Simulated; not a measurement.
## Two runs on TaRu

The cell is COD entry 1523017, as deposited and not checked against the literature; nothing was relaxed. The listed cell was then made from it by scaling, straining or moving an atom.

First run: DFT, PBE, PAW with the program's default frozen-core files, scalar-relativistic.

Command: `dft run input.yaml --threads 1 --pin off --max-ram 2048MiB --backend cpu --events-out ev --progress --plain --runs-dir out` The run took 7.3 s on 1 thread of Arm Neoverse V1, on a shared host, peak memory 0.41 GiB.

```yaml
crystal:
  lattice:
    - [3.0325094497, 0.0, 0.0]
    - [0.0, 3.0325094497, 0.0]
    - [0.0, 0.0, 3.3662543482]
  atoms:
    - { symbol: Ta, position: [0.5, 0.5, 0.5] }
    - { symbol: Ru, position: [0.0, 0.0, 0.0] }
kpoints:
  mp_grid: { grid: [11, 11, 10] }
scf:
  occupations: { method: fermi_dirac, width: 0.05 }
hamiltonian:
  xc: pbe
  pseudopotentials: { kind: paw }
output:
  forces: true
  stress: true
  eigenvalues: true
  efg: { contact_densities: true }
  write_density: true
  write_potential: true
  elf: true
  volumetric_format: npy
```

Result: converged; pressure 8.97 GPa; 6 SCF iterations.

Spin polarisation is left out, and whether a magnetic state lies lower isn't shown here.

Spin–orbit coupling is left out, though it moves levels of the heavy atoms by tenths of an eV or more.

The input is then changed:

```diff
@@ -14,4 +14,5 @@
   xc: pbe
   pseudopotentials: { kind: paw }
+  hubbard: { sites: [{ species: Ru, l: d, u_eff: 4.0 }], double_counting: fll }
 output:
   forces: true
@@ -19,7 +20,3 @@
   eigenvalues: true
   efg: { contact_densities: true }
-  write_density: true
-  write_potential: true
-  elf: true
-  volumetric_format: npy
```

(1) Predict the outcome of the changed run.

Answers

(1) It converged; pressure 8.98 GPa; 10 SCF iterations.
